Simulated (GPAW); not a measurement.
# SnS2 (P1) in GPAW: single point with PBE

Aim: the single point of SnS2 with PBE.

Program: GPAW 26.7.0. These are calculated values, not measurements. Logs are shortened: lines on timing, memory, paths and dates and some standing lists are left out, and cuts for length are marked. The log counts tension as positive stress, the text compression.

## (1) The cell of the first run

The typed cell holds 6 atoms: a = 3.676 Å, b = 3.676 Å, c = 12.339 Å, α = 90.00°, β = 90.00°, γ = 120.00°.

The cell comes from a database or a generator and needn't be the stable form of this composition.

## (2) Single point, PBE (atoms moved at random, drawn with an rms of 0.05 Å)

Contents of run.py:

```python
from ase import Atoms
from ase.dft.bandgap import bandgap
from ase.io import write
from ase.units import GPa
from ase.parallel import parprint
from gpaw import GPAW, PW

atoms = Atoms(['Sn', 'Sn', 'S', 'S', 'S', 'S'],
              cell=[[3.6758468805, 0.0, 0.0],
                    [-1.8379234402, 3.1833767789, 0.0],
                    [0.0, 0.0, 12.33894862]],
              scaled_positions=[[0.646863, 0.323287, 0.125564],
                                [0.328499, 0.661702, 0.622934],
                                [-0.011014, -0.016966, 0.509544],
                                [-0.005992, -0.017962, 0.004597],
                                [0.339431, 0.666038, 0.243213],
                                [0.671655, 0.339334, 0.745385]],
              pbc=True)

calc = GPAW(mode=PW(600),
            xc='PBE',
            kpts={'size': (8, 8, 3), 'gamma': True},
            occupations={'name': 'fermi-dirac', 'width': 0.05},
            nbands=43,
            convergence={'density': 1e-05, 'energy': 1e-05},
            maxiter=150,
            txt='gpaw.txt')
atoms.calc = calc
energy = atoms.get_potential_energy()
forces = atoms.get_forces()
stress = atoms.get_stress()
calc.write('gs.gpw')
write('result.traj', atoms)
parprint(f'Energy: {energy:.6f} eV')
parprint('Forces (eV/A):')
parprint(forces.round(4))
parprint('Stress (GPa):', (stress / GPa).round(3))
parprint('Fermi level:', round(calc.get_fermi_level(), 4), 'eV')
parprint(f'Gap: {bandgap(calc)[0]:.4f} eV, direct: {bandgap(calc, direct=True)[0]:.4f} eV')
```

Potentials or basis: GPAW PAW data sets (gpaw-data 1.2.1), pw.

Started as:

```sh
$ OMP_NUM_THREADS=1 mpirun -n 4 gpaw python run.py
```

gpaw.txt:

```text
__  _  _
 | _ |_)|_||  |
 |__||  | ||/\| - 26.7.0

Input parameters:
  mode=PW(ecut=600.0),
  convergence={'density': 1e-05, 'energy': 1e-05},
  kpts=MonkhorstPack(size=(8, 8, 3), gamma=True),
  maxiter=150,
  nbands=43,
  occupations=Occupations(name='fermi-dirac', width=0.05),
  xc=XC(name='PBE')

Diagonalizing LCAO Hamiltonian
Converting LCAO to pw mode

            S

        Sn

       S

         S

            Sn

       S

Atoms  # Å, Bohr magnetons
|   | symbol |         x |         y |        z |    initial magnetic moments |
|---|--------|-----------|-----------|----------|-----------------------------|
| 0 |     Sn |  1.783593 |  1.029144 | 1.549328 | ( 0.0000,  0.0000,  0.0000) |
| 1 |     Sn | -0.008646 |  2.106447 | 7.686351 | ( 0.0000,  0.0000,  0.0000) |
| 2 |      S | -0.009304 | -0.054009 | 6.287237 | ( 0.0000,  0.0000,  0.0000) |
| 3 |      S |  0.010987 | -0.057180 | 0.056722 | ( 0.0000,  0.0000,  0.0000) |
| 4 |      S |  0.023570 |  2.120250 | 3.000993 | ( 0.0000,  0.0000,  0.0000) |
| 5 |      S |  1.845231 |  1.080228 | 9.197267 | ( 0.0000,  0.0000,  0.0000) |

Unit cell  # Å
| periodic |         x |        y |         z |   lengths |     angles |
|----------|-----------|----------|-----------|-----------|------------|
|      yes |  3.675847 | 0.000000 |  0.000000 |  3.675847 |  90.000000 |
|      yes | -1.837923 | 3.183377 |  0.000000 |  3.675847 |  90.000000 |
|      yes |  0.000000 | 0.000000 | 12.338949 | 12.338949 | 120.000000 |

Number of symmetries: 1
Symmetry operations  # r_c * U_cc + t_c -> r_c
|   | kind |            matrix            |
|---|------|------------------------------|
| 0 |  E   |  1, 0, 0,  0, 1, 0,  0, 0, 1 |

BZ-sampling:
  Number of BZ points: 192
  Number of IBZ points: 98

  Monkhorst-Pack size: [8, 8, 3]
  Monkhorst-Pack shift: [0.0625, 0.0625, 0.0]

K-points  # in reciprocal-cell coordinates
|     |                                coordinates |     weight |
|-----|--------------------------------------------|------------|
|   0 | (  0.00000000,   0.00000000,   0.00000000) | 0.00520833 |
|   1 | (  0.00000000,   0.00000000,   0.33333333) | 0.01041667 |
|   2 | (  0.00000000,   0.12500000,  -0.33333333) | 0.01041667 |
|   3 | (  0.00000000,   0.12500000,   0.00000000) | 0.01041667 |
|   4 | (  0.00000000,   0.12500000,   0.33333333) | 0.01041667 |
|   5 | (  0.00000000,   0.25000000,  -0.33333333) | 0.01041667 |
|   6 | (  0.00000000,   0.25000000,   0.00000000) | 0.01041667 |
|   7 | (  0.00000000,   0.25000000,   0.33333333) | 0.01041667 |
|   8 | (  0.00000000,   0.37500000,  -0.33333333) | 0.01041667 |
|   9 | (  0.00000000,   0.37500000,   0.00000000) | 0.01041667 |
| ... |                                            |            |
|  97 | (  0.50000000,   0.50000000,   0.33333333) | 0.01041667 |

Plane wave coefficients: 4867
Cutoff: 600.0 eV

Spin-components: 1 (collinear spins)
Bands:           43
Projectors:      32
Spin-degeneracy: 2
Datatype:        complex128

Parallelization:
  kpt:    4
  domain: 1
  band:   1

Density:
  Valence electrons: 52.0
  Components: 1
  Grid points: [21 21 70]
  Charge: 0.0  # |e|

Potential:
  Grid points: [21 21 70]

species:
  Sn:
    name:    Tin
    Z:       50.0
    valence: 14
    core:    36
    charge:  0.0  # [|e|]
    compensation charges:
      type: gauss
      rc: 0.38  # [Å]
      lmax: 2
    cutoffs:
      filter: 2.23  # [Å]
      core: 2.35  # [Å]
    projectors
    | kind |    occ | energy [eV] | rcut [Å] |
    |------|--------|-------------|----------|
    |   5s |  2.000 |     -10.538 |    1.201 |
    |   5p |  2.000 |      -3.696 |    1.270 |
    |   4d | 10.000 |     -25.845 |    1.185 |
    |    s |        |      16.674 |    1.201 |
    |    p |        |      23.515 |    1.270 |
    |    d |        |       1.367 |    1.185 |

    Using partial waves for Sn as LCAO basis

  S:
    name:    Sulfur
    Z:       16.0
    valence: 6
    core:    10
    charge:  0.0  # [|e|]
    compensation charges:
      type: gauss
      rc: 0.24  # [Å]
      lmax: 2
    cutoffs:
      filter: 1.77  # [Å]
      core: 1.66  # [Å]
    projectors
    | kind |    occ | energy [eV] | rcut [Å] |
    |------|--------|-------------|----------|
    |   3s |  2.000 |     -17.254 |    0.974 |
    |   3p |  4.000 |      -7.008 |    0.979 |
    |    s |        |       9.957 |    0.974 |
    |    p |        |      20.203 |    0.979 |
    |    d |        |       0.000 |    0.900 |

    Using partial waves for S as LCAO basis

Reference energy: -379451.866204  # eV

eigensolver:
  PPCG
  Converge bands: occupied
  niter=2

density mixing:
  MSR1-Mixer
  Pratt-step length: 0.05
  Maximum mixing coefficient: 0.75
  Old densities: 10
  SVD Regularization: 0.005
  Good broyden scale: 1.0
  Trust region scale: 1.0
  Backstep threshold: 4.0
  History deletion threshold: 6.0
  Fourier metric: weight=20.0, sigma=0.015

occupation numbers:
  Fermi-Dirac:
    width: 0.0500  # eV

poisson solver:
  ecut: 4800.0  # eV

xc functional:
  name: PBE with 2 nearest neighbor stencil

convergence criteria:
- Maximum integral of absolute [dens]ity change: 1e-05 electrons / valence electron
- Maximum [total energy] change in last 3 cyles: 1e-05 eV / valence electron
- Maximum integral of absolute [eigenst]ate change: 4e-08 eV^2 / valence electron
maximum number of iterations: 150

SCF iterations
|iter     | |      energy | eigst |  dens |
|---------|-|-------------|-------|-------|
|iter:   1| |  -27.375174 | +0.47 |       |
|iter:   2| |  -27.444932 | -1.23 | -1.13 |
|iter:   3| |  -26.943334 | -1.70 | -1.18 |
|iter:   4| |  -26.815197 | -2.29 | -1.47 |
|iter:   5| |  -26.821607 | -2.62 | -1.76 |
|iter:   6| |  -26.741057 | -2.90 | -1.89 |
|iter:   7| |  -26.740958 | -4.29 | -2.64 |
|iter:   8| |  -26.740946c| -5.07 | -3.05 |
|iter:   9| |  -26.740906c| -5.60 | -3.36 |
|iter:  10| |  -26.740908c| -6.62 | -3.89 |
|iter:  11| |  -26.740908c| -7.68c| -4.44 |
|iter:  12| |  -26.740908c| -7.77c| -4.81 |
|iter:  13| |  -26.740908c| -8.25c| -5.49c|

Converged in 13 steps
Energy contributions relative to reference atoms: (reference = -379451.866204)

Energy contributions:
  Kinetic:          42.598480
  Coulomb:         -39.269993
  Zero:              0.234026
  External:          0.000000
  Xc:              -30.303421
  Entropy:          -0.000000
  Spinorbit:         0.000000
  ----------------------------
  Free energy:     -26.740908
  Extrapolated:    -26.740908

dipole moment: (11.689969, 18.799200, -39.042315)  # |e|*Ang

Fermi level: 4.635
Eigenvalues  # (at kpt = [0.000, 0.000, 0.000])
| band index |      eig [eV] | occ [0-2] |
|------------|---------------|-----------|
|          0 |       -16.964 |     2.000 |
|        ... |               |           |
|         18 |         3.162 |     2.000 |
|         19 |         3.224 |     2.000 |
|         20 |         3.382 |     2.000 |
|         21 |         3.678 |     2.000 |
|         22 |         3.749 |     2.000 |
|         23 |         3.784 |     2.000 |
[... 8 lines left out ...]
|         32 |         9.326 |     0.000 |
|         33 |         9.347 |     0.000 |
|        ... |               |           |
|         42 |        15.497 |     0.000 |

Gap: 1.372 eV
Transition (v -> c):
  (s=0, k=23, n=25, [0.12, 0.00, 0.00]) -> (s=0, k=96, n=26, [0.50, 0.50, 0.00])
Direct/indirect transitions are different
Direct gap: 1.603 eV
Transition at: (s=0, k=96, n=25, [0.50, 0.50, 0.00])

Forces  # eV/Ang
|        x |        y |        z |
|----------|----------|----------|
|  0.41267 |  0.01781 | -0.41352 |  # Sn   0
|  0.04369 | -0.05597 |  1.04011 |  # Sn   1
|  0.01480 |  0.20423 | -0.81383 |  # S    2
| -0.16359 |  0.09314 |  0.09597 |  # S    3
| -0.25254 | -0.10824 |  0.32701 |  # S    4
| -0.05510 | -0.15098 | -0.23567 |  # S    5

Stress tensor  # eV/Ang^3
|         x |         y |         z |
|-----------|-----------|-----------|
| -0.012165 |  0.000290 |  0.001408 |
|  0.000290 | -0.011410 |  0.005248 |
|  0.001408 |  0.005248 | -0.013169 |

# Writing to gs.gpw (mode='')
```

Run time: 2 min. Hardware: 4 MPI ranks of Arm Neoverse V1, shared host; peak memory 0.32 GiB.

Results:

| Property | Result |
| --- | --- |
| Free energy | -26.7409 eV |
| Pressure | 2.0 GPa |
| Largest force | 1.043 eV/Å |
| Band gap on the k mesh | 1.37 eV, indirect (least direct gap 1.60 eV) |

Forces in eV/Å, atoms in the order of the input:
```
Sn   0.413  0.018 -0.414
Sn   0.044 -0.056  1.040
S    0.015  0.204 -0.814
S   -0.164  0.093  0.096
S   -0.253 -0.108  0.327
S   -0.055 -0.151 -0.236
```

Caveat: spin-orbit coupling is left out, which moves the levels of the heavy elements; an odd mesh through Γ misses points on the zone boundary, where band edges often lie.
